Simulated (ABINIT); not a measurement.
Nb2AsC, 8 atoms in the cell. It takes space group P6_3/mmc (No. 194, hexagonal). Conventional cell: a = 3.357 Å, b = 3.357 Å, c = 11.932 Å, α = 90.00°, β = 90.00°, γ = 120.00°. Around Nb (site symmetry 3m) lie 3 C at 2.24 Å. As (site symmetry -6m2) has 6 Nb at 2.68 Å as nearest neighbours. Around C (site symmetry -3m) lie 6 Nb at 2.24 Å. The cell comes from a database or a generator and needn't be the stable form of this composition.

```yaml
Program: ABINIT 10.8.3 (patched build)
Task: single point
Functional: PBE
Potentials_or_basis: JTH PAW PBE v2.0
Cutoff: 517 eV
k_mesh: 9 × 9 × 3
Occupations: fermi-dirac, width 0.05 eV
Spin: no spin polarisation
Fine-grid_cutoff: 1034.03 eV
Exchange_and_correlation_inside_the_PAW_spheres: full angular mesh (pawxcdev 0, this build's default; the released program takes 1)
```

Potentials or basis: JTH PAW PBE v2.0.

Launch:

```bash
$ abinit run.abi > log 2>&1
```

Hardware: 1 thread of Arm Neoverse V1, with other jobs on the host.

Q: How long does it take, and how much memory?

A: Wall time 4.1 min on 1 thread of Arm Neoverse V1, on a shared host, peak memory 0.24 GiB. Counts: scf iterations 12, mpi ranks 1, k points 24, bands 54, plane waves 3122.
